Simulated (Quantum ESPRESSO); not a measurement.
# AgCl (Fm-3m): a volume series of phonon spectra, part 2 of 8

Wanted: mode Grüneisen parameters of AgCl and a free-energy fit over volumes.

Measurements to reproduce:
- volume expansion coefficient 98.7 1e-6/K near room temperature (given in “Descriptors for thermal expansion in solids”, 2017, arXiv:1701.03966)
- heat capacity C_P per formula unit 53 J/mol/K near room temperature (given in “High-Throughput Prediction of Finite-Temperature Properties using the Quasi-Harmonic Approximation”, 2016, arXiv:1603.06924)

Quantum ESPRESSO 7.5; DFT LDA, scalar-relativistic, plane waves, GBRV ultrasoft pseudopotentials.

So far. Step 2 (A first coarse run): The start is under -4.5 GPa at this level and looks like an insulator or semiconductor on this mesh.

The database entry behind the starting cell differs from later determinations by our own check (an axis about 1.4 % short against later determinations), so it need not match the best structure at ambient conditions.

**3. Finding the static equilibrium**

The vibrations must be taken about the equilibrium of this functional, not about the starting cell, so the structure is relaxed.

relax.in reads:

```
&control
   calculation = 'vc-relax'
   prefix = 'x'
   outdir = './tmp'
   pseudo_dir = './pseudo'
   tprnfor = .true.
   tstress = .true.
   forc_conv_thr = 2.0d-05
   etot_conv_thr = 1.0d-07
   nstep = 40
/
&system
   ibrav = 0
   nat = 2
   ntyp = 2
   ecutwfc = 40.0
   ecutrho = 240.0
   occupations = 'fixed'
   nbnd = 15
/
&electrons
   conv_thr = 1.0d-11
   mixing_beta = 0.7
   electron_maxstep = 100
/
&ions
/
&cell
   press_conv_thr = 0.1
/
ATOMIC_SPECIES
 Ag    107.8682  Ag.upf
 Cl     35.4500  Cl.upf
CELL_PARAMETERS angstrom
     0.000000000    2.735000000    2.735000000
     2.735000000    0.000000000    2.735000000
     2.735000000    2.735000000    0.000000000
ATOMIC_POSITIONS crystal
 Ag     0.000000000   0.000000000   0.000000000
 Cl     0.500000000   0.500000000   0.500000000
K_POINTS automatic
 8 8 8 0 0 0
```

Launch:

```bash
OMP_NUM_THREADS=1 mpirun -n 8 pw.x -nk 8 -in relax.in > relax.out
```

What it wrote:

```text
[banner, memory and clock lines left out]
Program PWSCF v.7.5

     Message from routine setup:
     using ibrav=0 with symmetry is DISCOURAGED, use correct ibrav instead

     G-vector sticks info

     bravais-lattice index     =            0
     lattice parameter (alat)  =       7.3092  a.u.
     unit-cell volume          =     276.1205 (a.u.)^3
     number of atoms/cell      =            2
     number of atomic types    =            2
     number of electrons       =        26.00
     number of Kohn-Sham states=           15
     kinetic-energy cutoff     =      40.0000  Ry
     charge density cutoff     =     240.0000  Ry
     scf convergence threshold =      1.0E-11
     mixing beta               =       0.7000
     number of iterations used =            8  plain     mixing
     energy convergence thresh.=      1.0E-07
     force convergence thresh. =      2.0E-05
     press convergence thresh. =      1.0E-01
     Exchange-correlation=  SLA  PZ   NOGX NOGC
                           (   1   1   0   0   0   0   0)
     nstep                     =           40

     celldm(1)=   7.309223  celldm(2)=   0.000000  celldm(3)=   0.000000
     celldm(4)=   0.000000  celldm(5)=   0.000000  celldm(6)=   0.000000

     crystal axes: (cart. coord. in units of alat)
               a(1) = (   0.000000   0.707107   0.707107 )
               a(2) = (   0.707107   0.000000   0.707107 )
               a(3) = (   0.707107   0.707107   0.000000 )

     reciprocal axes: (cart. coord. in units 2 pi/alat)
               b(1) = ( -0.707107  0.707107  0.707107 )
               b(2) = (  0.707107 -0.707107  0.707107 )
               b(3) = (  0.707107  0.707107 -0.707107 )

     PseudoPot. # 1 for Ag read from file:
     ./pseudo/Ag.upf
     Pseudo is Ultrasoft + core correction, Zval = 19.0
     Using radial grid of  887 points,  6 beta functions with:
                l(1) =   0
                l(2) =   0
                l(3) =   1
                l(4) =   1
                l(5) =   2
                l(6) =   2
     Q(r) pseudized with  6 coefficients,  rinner =    1.300   1.300   1.300
                                                       1.300   1.300

     PseudoPot. # 2 for Cl read from file:
     ./pseudo/Cl.upf
     Pseudo is Ultrasoft + core correction, Zval =  7.0
     Using radial grid of  909 points,  6 beta functions with:
                l(1) =   0
                l(2) =   0
                l(3) =   1
                l(4) =   1
                l(5) =   2
                l(6) =   2
     Q(r) pseudized with  8 coefficients,  rinner =    1.300   1.300   1.300
                                                       1.300   1.300

     atomic species   valence    mass     pseudopotential
     Ag               19.00   107.86820     Ag( 1.00)
     Cl                7.00    35.45000     Cl( 1.00)

     48 Sym. Ops., with inversion, found

   Cartesian axes

     site n.     atom                  positions (alat units)
         1        Ag     tau(   1) = (   0.0000000   0.0000000   0.0000000  )
         2        Cl     tau(   2) = (   0.7071068   0.7071068   0.7071068  )

     number of k points=    29
                       cart. coord. in units 2pi/alat
        k(    1) = (   0.0000000   0.0000000   0.0000000), wk =   0.0039062
        k(    2) = (   0.0883883   0.0883883  -0.0883883), wk =   0.0312500
        k(    3) = (   0.1767767   0.1767767  -0.1767767), wk =   0.0312500
        k(    4) = (   0.2651650   0.2651650  -0.2651650), wk =   0.0312500
        k(    5) = (  -0.3535534  -0.3535534   0.3535534), wk =   0.0156250
        k(    6) = (   0.1767767   0.0000000   0.0000000), wk =   0.0234375
        k(    7) = (   0.2651650   0.0883883  -0.0883883), wk =   0.0937500
        k(    8) = (   0.3535534   0.1767767  -0.1767767), wk =   0.0937500
        k(    9) = (  -0.2651650  -0.4419417   0.4419417), wk =   0.0937500
        k(   10) = (  -0.1767767  -0.3535534   0.3535534), wk =   0.0937500
        k(   11) = (  -0.0883883  -0.2651650   0.2651650), wk =   0.0937500
        k(   12) = (   0.0000000  -0.1767767   0.1767767), wk =   0.0468750
        k(   13) = (   0.3535534   0.0000000   0.0000000), wk =   0.0234375
        k(   14) = (   0.4419417   0.0883883  -0.0883883), wk =   0.0937500
        k(   15) = (  -0.1767767  -0.5303301   0.5303301), wk =   0.0937500
        k(   16) = (  -0.0883883  -0.4419417   0.4419417), wk =   0.0937500
[...]
Dense  grid:    17261 G-vectors     FFT dimensions: (  40,  40,  40)

     Smooth grid:     9409 G-vectors     FFT dimensions: (  30,  30,  30)

     Initial potential from superposition of free atoms

     starting charge      25.5000, renormalised to      26.0000

     negative rho (up, down):  1.531E-02 0.000E+00
     Starting wfcs are   17 randomized atomic wfcs

     per-process dynamical memory:    27.2 Mb

     Self-consistent Calculation

     iteration #  1     ecut=    40.00 Ry     beta= 0.70
     Davidson diagonalization with overlap
     ethr =  1.00E-02,  avg # of iterations =  3.1

     negative rho (up, down):  1.520E-02 0.000E+00

     total energy              =    -328.66672141 Ry
     estimated scf accuracy    <       0.67693264 Ry

     iteration #  2     ecut=    40.00 Ry     beta= 0.70
     Davidson diagonalization with overlap
     ethr =  2.60E-03,  avg # of iterations =  2.2

     negative rho (up, down):  1.461E-02 0.000E+00

     total energy              =    -328.91253706 Ry
     estimated scf accuracy    <       0.77754533 Ry

     iteration #  3     ecut=    40.00 Ry     beta= 0.70
     Davidson diagonalization with overlap
     ethr =  2.60E-03,  avg # of iterations =  2.0

     negative rho (up, down):  1.458E-02 0.000E+00

     total energy              =    -329.04297860 Ry
     estimated scf accuracy    <       0.00868557 Ry

     iteration #  4     ecut=    40.00 Ry     beta= 0.70
     Davidson diagonalization with overlap
     ethr =  3.34E-05,  avg # of iterations =  3.2

     negative rho (up, down):  1.451E-02 0.000E+00

     total energy              =    -329.04522465 Ry
     estimated scf accuracy    <       0.00020067 Ry

     iteration #  5     ecut=    40.00 Ry     beta= 0.70
     Davidson diagonalization with overlap
     ethr =  7.72E-07,  avg # of iterations =  4.1

     negative rho (up, down):  1.446E-02 0.000E+00

     total energy              =    -329.04531861 Ry
     estimated scf accuracy    <       0.00001282 Ry

     iteration #  6     ecut=    40.00 Ry     beta= 0.70
     Davidson diagonalization with overlap
     ethr =  4.93E-08,  avg # of iterations =  3.1

     negative rho (up, down):  1.445E-02 0.000E+00

[...]
number of k points=    29
                       cart. coord. in units 2pi/alat
[...]
k(   22) = (   0.3624000   0.1812000   0.0000000), wk =   0.0937500
        k(   23) = (  -0.2718000  -0.4530000   0.6341999), wk =   0.1875000
        k(   24) = (  -0.1812000  -0.3624000   0.5436000), wk =   0.0937500
        k(   25) = (  -0.1812000  -0.5436000   0.7247999), wk =   0.0937500
        k(   26) = (  -0.0906000  -0.4530000   0.6341999), wk =   0.1875000
        k(   27) = (   0.0000000  -0.3624000   0.5436000), wk =   0.0937500
        k(   28) = (  -0.7247999   0.1812000   0.0000000), wk =   0.0468750
        k(   29) = (  -0.7247999   0.3624000  -0.0000000), wk =   0.0234375

     Dense  grid:    16145 G-vectors     FFT dimensions: (  36,  36,  36)

     Smooth grid:     8801 G-vectors     FFT dimensions: (  30,  30,  30)

     Initial potential from superposition of free atoms

     starting charge      25.5000, renormalised to      26.0000

[...]
Starting wfcs are   17 randomized atomic wfcs

     per-process dynamical memory:    31.2 Mb

     Self-consistent Calculation

[...]
total energy              =    -329.04730404 Ry
[...]
iteration #  5     ecut=    40.00 Ry     beta= 0.70
     Davidson diagonalization with overlap
     ethr =  2.54E-06,  avg # of iterations =  3.2

[...]
total energy              =    -329.04747498 Ry
     estimated scf accuracy    <       0.00001820 Ry

     iteration #  6     ecut=    40.00 Ry     beta= 0.70
     Davidson diagonalization with overlap
     ethr =  7.00E-08,  avg # of iterations =  2.6

[...]
total energy              =    -329.04747809 Ry
     estimated scf accuracy    <       0.00000192 Ry

     iteration #  7     ecut=    40.00 Ry     beta= 0.70
     Davidson diagonalization with overlap
     ethr =  7.40E-09,  avg # of iterations =  2.7

     negative rho (up, down):  1.425E-02 0.000E+00

     total energy              =    -329.04747879 Ry
     estimated scf accuracy    <       0.00000016 Ry

     iteration #  8     ecut=    40.00 Ry     beta= 0.70
     Davidson diagonalization with overlap
     ethr =  6.12E-10,  avg # of iterations =  3.6

     negative rho (up, down):  1.426E-02 0.000E+00

     total energy              =    -329.04747883 Ry
     estimated scf accuracy    <          5.5E-09 Ry

     iteration #  9     ecut=    40.00 Ry     beta= 0.70
     Davidson diagonalization with overlap
     ethr =  2.12E-11,  avg # of iterations =  2.7

     negative rho (up, down):  1.426E-02 0.000E+00

     total energy              =    -329.04747883 Ry
     estimated scf accuracy    <          2.7E-09 Ry

     iteration # 10     ecut=    40.00 Ry     beta= 0.70
     Davidson diagonalization with overlap
     ethr =  1.04E-11,  avg # of iterations =  2.0

     negative rho (up, down):  1.426E-02 0.000E+00

     total energy              =    -329.04747883 Ry
     estimated scf accuracy    <          5.8E-11 Ry

     iteration # 11     ecut=    40.00 Ry     beta= 0.70
     Davidson diagonalization with overlap
     ethr =  2.24E-13,  avg # of iterations =  2.6

     negative rho (up, down):  1.426E-02 0.000E+00

     total energy              =    -329.04747883 Ry
     estimated scf accuracy    <          2.0E-12 Ry

     iteration # 12     ecut=    40.00 Ry     beta= 0.70
     Davidson diagonalization with overlap
     ethr =  1.00E-13,  avg # of iterations =  1.0

     negative rho (up, down):  1.426E-02 0.000E+00

     End of self-consistent calculation

          k = 0.0000 0.0000 0.0000 (  1067 PWs)   bands (ev):

[...]
k = 0.0906 0.0906-0.0906 (  1085 PWs)   bands (ev):

[...]
k = 0.1812 0.1812-0.1812 (  1089 PWs)   bands (ev):

[...]
k = 0.2718 0.2718-0.2718 (  1101 PWs)   bands (ev):

[...]
k = 0.1812 0.0000-0.0000 (  1082 PWs)   bands (ev):

[...]
k = 0.2718 0.0906-0.0906 (  1097 PWs)   bands (ev):

[...]
k = 0.3624 0.1812-0.1812 (  1094 PWs)   bands (ev):

[...]
k = 0.0000-0.1812 0.1812 (  1087 PWs)   bands (ev):

[...]
k = 0.3624 0.0000-0.0000 (  1094 PWs)   bands (ev):

[...]
k = 0.4530 0.0906-0.0906 (  1087 PWs)   bands (ev):

[...]
k =-0.1812-0.5436 0.5436 (  1096 PWs)   bands (ev):

[...]
k =-0.0906-0.4530 0.4530 (  1102 PWs)   bands (ev):

[...]
k = 0.0000-0.3624 0.3624 (  1097 PWs)   bands (ev):

[...]
k = 0.5436-0.0000 0.0000 (  1090 PWs)   bands (ev):

[...]
k =-0.0906-0.6342 0.6342 (  1098 PWs)   bands (ev):

[...]
k = 0.0000-0.5436 0.5436 (  1101 PWs)   bands (ev):

[...]
k =-0.7248-0.0000 0.0000 (  1106 PWs)   bands (ev):

[...]
k = 0.3624 0.1812 0.0000 (  1090 PWs)   bands (ev):

   -80.1297 -43.7260 -43.7241 -43.7236  -5.5666   4.3872   5.3661   5.7504
     6.9808   7.2507   7.7809   7.8056   9.1932  13.8061  16.5002

          k =-0.2718-0.4530 0.6342 (  1090 PWs)   bands (ev):

   -80.1296 -43.7272 -43.7248 -43.7238  -5.3989   4.1187   5.0186   5.2867
     7.1445   7.3675   7.6829   8.2889   9.4189  14.4485  15.6441

          k =-0.1812-0.3624 0.5436 (  1108 PWs)   bands (ev):

   -80.1296 -43.7279 -43.7252 -43.7243  -5.3266   4.0301   4.9385   5.0180
     7.2710   7.3569   7.6663   8.6878   9.2626  14.8119  15.1701

          k =-0.1812-0.5436 0.7248 (  1084 PWs)   bands (ev):

   -80.1296 -43.7271 -43.7249 -43.7244  -5.3865   4.3747   5.3503   5.5890
     6.9808   7.3780   7.6743   7.7592   8.6052  13.1579  17.1529

          k =-0.0906-0.4530 0.6342 (  1097 PWs)   bands (ev):

   -80.1296 -43.7273 -43.7259 -43.7246  -5.3155   4.5563   4.9609   5.2350
     7.1706   7.4229   7.6078   7.9648   8.5585  13.7123  16.7545

          k = 0.0000-0.3624 0.5436 (  1100 PWs)   bands (ev):

   -80.1296 -43.7271 -43.7262 -43.7244  -5.3206   4.3343   5.0315   5.0770
     7.3173   7.3245   7.7192   7.8643   9.0429  14.4257  16.0908

          k =-0.7248 0.1812 0.0000 (  1094 PWs)   bands (ev):

   -80.1296 -43.7278 -43.7252 -43.7250  -5.3277   4.7121   5.3265   5.5536
     7.0251   7.5182   7.5205   7.5415   8.0598  12.6449  17.4061

          k =-0.7248 0.3624-0.0000 (  1084 PWs)   bands (ev):

   -80.1296 -43.7263 -43.7263 -43.7249  -5.2986   4.8273   5.0117   5.0117
     7.4569   7.4569   7.5185   7.5589   8.3475  14.0398  17.5712

     highest occupied, lowest unoccupied level (ev):     9.9112   10.5345

!    total energy              =    -329.04747883 Ry
     estimated scf accuracy    <          4.9E-16 Ry

     The total energy is the sum of the following terms:
     one-electron contribution =    -172.15921488 Ry
     hartree contribution      =      96.36496461 Ry
     xc contribution           =     -38.10433720 Ry
     ewald contribution        =    -215.14889136 Ry

     convergence has been achieved in  12 iterations

     negative rho (up, down):  1.426E-02 0.000E+00

     Forces acting on atoms (cartesian axes, Ry/au):

     atom    1 type  1   force =    -0.00000000    0.00000000    0.00000000
     atom    2 type  2   force =     0.00000000    0.00000000   -0.00000000

     Total force =     0.000000     Total SCF correction =     0.000000

     Computing stress (Cartesian axis) and pressure

     negative rho (up, down):  1.426E-02 0.000E+00
          total   stress  (Ry/bohr**3)                   (kbar)     P=       -0.08
  -0.00000055  -0.00000000  -0.00000000           -0.08       -0.00       -0.00
  -0.00000000  -0.00000055   0.00000000           -0.00       -0.08        0.00
  -0.00000000   0.00000000  -0.00000055           -0.00        0.00       -0.08

     XML data file, charge density, pseudopotentials, collected wavefunctions
```

Wall time 11 s (8 MPI ranks of Arm Neoverse V2, shared host); 85 s of CPU time.

Relaxation path:

```
step  energy less that of the first step (eV)  largest force (eV/Å)  volume (Å³)
   1                                   0.0000                0.0000        40.92
   2                                  -0.0225                0.0000        39.99
   3                                  -0.0418                0.0000        38.62
   4                                  -0.0441                0.0000        37.91
   5                                  -0.0441                0.0000        37.99
   6                                  -0.0441                0.0000        37.99
   7                                  -0.0293                0.0000        37.99
```

```
conventional cell, symmetrised  before  after  change
                         a (Å)   5.470  5.336  -2.4 %
                         b (Å)   5.470  5.336  -2.4 %
                         c (Å)   5.470  5.336  -2.4 %
              volume (Å³/atom)   20.46  19.00  -7.1 %
```

The relaxed structure:

```xyz
2
Lattice="0.0000 2.6682 2.6682 2.6682 0.0000 2.6682 2.6682 2.6682 0.0000" Properties=species:S:1:pos:R:3 pbc="T T T"
Ag    0.0000    0.0000    0.0000
Cl    2.6682    2.6682    2.6682
```

Numbers from this step:

| Property | Result |
| --- | --- |
| volume per atom | 19.00 Å³ |
| pressure | -0.008 GPa |
| gap on the k-mesh | 0.6233 eV |

After the last step pw.x solved the final cell once more on a basis chosen for it, which moves the energy without moving the atoms.

[end of part 2 of 8]

[Logs are printed without paths, hosts, clocks, repeated set-up lines and the standing remarks that a program may print on its own settings, such as how far it seeks lower states.]

[Hosts, paths, dates, database ids (printed as entryN), source tags and the programs' standing remarks are cut or masked in the printed files.]

[A step with changed settings may run another functional than the one named; its input shows which.]

[Of the runs on displaced cells, only some may be shown.]
